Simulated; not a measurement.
## One structure type, 3 elements: K3ZnH5, Rb3ZnH5, Cs3ZnH5

Method: Kohn–Sham DFT, PBE, plane waves and PAW, scalar-relativistic, 420 eV cutoff. The cells come from the COD and the Materials Project (computed, not necessarily observed phases), with the atoms as given or relaxed (PBE, cell held). Spin–orbit coupling is left out, which moves gradients at and beside heavy atoms (Cs) by some per cent and at some sites by far more. All compounds take space group I4/mcm with the same Wyckoff sites and nearly the same cell shape, and differ in the element M (K, Rb, Cs). Sites are named by their Wyckoff letter. V_zz in 10²¹ V/m².

```
 M  compound        source  cell edges (Å)                     first shell of H on l  H on l: V_zz (η)  Zn on b: V_zz (η)  M on h: V_zz (η)
 K    K3ZnH5  COD, relaxed   7.582, 11.167   1 Zn at 1.66 Å; also 5 K at 2.77–3.16 Å                 ?                  ?                 ?
Rb   Rb3ZnH5            MP   7.845, 11.610  1 Zn at 1.65 Å; also 5 Rb at 2.94–3.28 Å       0.73 (0.02)       -0.84 (0.00)      -3.07 (0.02)
Cs   Cs3ZnH5            MP   8.248, 12.213  1 Zn at 1.66 Å; also 3 Cs at 3.18–3.23 Å       0.70 (0.01)       -0.77 (0.00)      -4.84 (0.28)
```

(1) Estimate the values withheld for K3ZnH5.

Answers

(1) H on l: 0.71 (0.02); Zn on b: -0.90 (0.00); K on h: -1.28 (0.30).

Timing: 3 timed runs behind this (inputs of 18 atoms) took 22 to 60 s of wall time each, on one thread of Arm Neoverse V1 or Intel Xeon 6975P-C (Granite Rapids). Launch command: `dft run input.yaml --threads 1 --pin off --max-ram 2560MiB --backend cpu --events-out ev --progress --plain --runs-dir out`. The hosts were shared with other jobs. The program was a development build.
